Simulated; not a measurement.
# PbF4: further runs on the relaxed cell

One table from this session's results is given with a row withheld; the runs are named, their logs left out.

Program: an electronic-structure code. Level of theory: DFT PBE+D3(BJ), scalar-relativistic, plane waves, PAW. These are calculated values, not measurements.

1 further run of the same task is left out (set aside as unsound or not needed).

### Starting point

The structure is tetragonal, space group I4/mmm (No. 139). Conventional cell: a = 4.353 Å, b = 4.353 Å, c = 8.216 Å, α = 90.00°, β = 90.00°, γ = 90.00°. Around Pb (site symmetry 4/mmm) lie 6 F at 1.99 to 2.18 Å. F (site symmetry 4mm) has 1 Pb at 1.99 Å as nearest neighbours. F (site symmetry mmm) has 2 Pb at 2.18 Å as nearest neighbours.

Coordinates:

```xyz
5
Lattice="-2.1767 2.1767 4.1080 2.1767 -2.1767 4.1080 2.1767 2.1767 -4.1080" Properties=species:S:1:pos:R:3 pbc="T T T"
Pb    0.0000    0.0000    0.0000
F     0.0000    0.0000    1.9907
F     0.0000    0.0000    6.2252
F     0.0000    2.1767    0.0000
F     2.1767    0.0000    0.0000
```

It is the result of an earlier relaxation at this level (volume 15.57 Å³/atom; gap on the mesh: 1.98 eV).

The first run:

Input file input.yaml:

```yaml
crystal:
  lattice:
    - [-2.1546942585, 2.1546942585, 4.0664695214]
    - [2.1546942585, -2.1546942585, 4.0664695214]
    - [2.1546942585, 2.1546942585, -4.0664695214]
  atoms:
    - { symbol: Pb, position: [0.0, 0.0, 0.0] }
    - { symbol: F, position: [0.2423001349, 0.2423001349, 0.0] }
    - { symbol: F, position: [0.7576998651, 0.7576998651, 0.0] }
    - { symbol: F, position: [0.5, 0.0, 0.5] }
    - { symbol: F, position: [0.0, 0.5, 0.5] }
basis:
  ecutwfc: 420
kpoints:
  mp_grid: { grid: [10, 10, 10] }
hamiltonian:
  xc: pbe
  dispersion: d3bj
scf:
  occupations: { method: gaussian, width: 0.02 }
output:
  forces: true
  stress: true
  eigenvalues: true
  write_density: true
  write_potential: true
  elf: true
  volumetric_format: npy
relax:
  adjacent_minimum: "off"
  f_tol: 0.01
  max_steps: 30
  cell: { stress_tol: 0.1, fix: [volume] }
```

Command:

```
> dft run input.yaml --threads 1 --pin off --max-ram 2560MiB --backend cpu --events-out ev --progress --plain --runs-dir out
```

Among the steps run: Point at V/V0 = 0.97; Volume × 1.03; The cell scaled to 0.94 of its volume; The cell scaled to 1.06 of its volume; Point at V/V0 = 0.91; The cell scaled to 1.10 of its volume; The cell scaled to 0.88 of its volume.

One of the session's tables, all rows but one given; the rest of the session is left out.

It belongs to the step «Fit of the equation of state». 

```
volume (Å³/atom)  energy above the lowest point (meV/atom)  pressure (GPa)  gap on the mesh (eV)
          13.702                                      22.3            4.63                  1.97
          14.169                                      11.3            3.10                  1.97
          14.636                                       4.6            1.72                  1.97
          15.104                                       1.1            0.76                  1.98
          15.571                                       0.0            0.03                  1.98
          16.038                                         ?               ?                     ?
          16.505                                       2.6           -0.82                  2.01
          17.128                                       6.3           -1.08                  2.03
```

Q: Estimate the row for volume (Å³/atom) = 16.038 from the others.

Worked estimate for «energy above the lowest point (meV/atom)». A straight line through the neighbours (15.571, 0.0) and (16.505, 2.6) gives 0.0 + (2.6 − 0.0) × (16.038 − 15.571) / (16.505 − 15.571) = 1.3; a parabola fitted to 4 rows on both sides gives 0.7.

**Answer.** energy above the lowest point (meV/atom): 0.7; pressure (GPa): -0.52; gap on the mesh (eV): 2.00. In «energy above the lowest point (meV/atom)» the line misses by +0.6 and the parabola by 0.0.

Limits of these values: The absorption edge (2.2 eV along x) is to be set beside the least direct gap on the SCF mesh, 2.18 eV; the indirect gap of 1.98 eV gives no absorption without phonons.

Timing: 9 of the runs behind this (inputs of 5 atoms) took 84 s to 6.9 min of wall time each (median 2.3 min), on one thread of Arm Neoverse N1. Among them: PBE+D3(BJ) fixed-volume relaxation (7 runs), 84 s to 2.6 min each; PBE+D3(BJ) cell relaxation, 3.7 min. The times give a sense of scale, and aren't a controlled comparison. The hosts were shared with other jobs. The program was a development build.
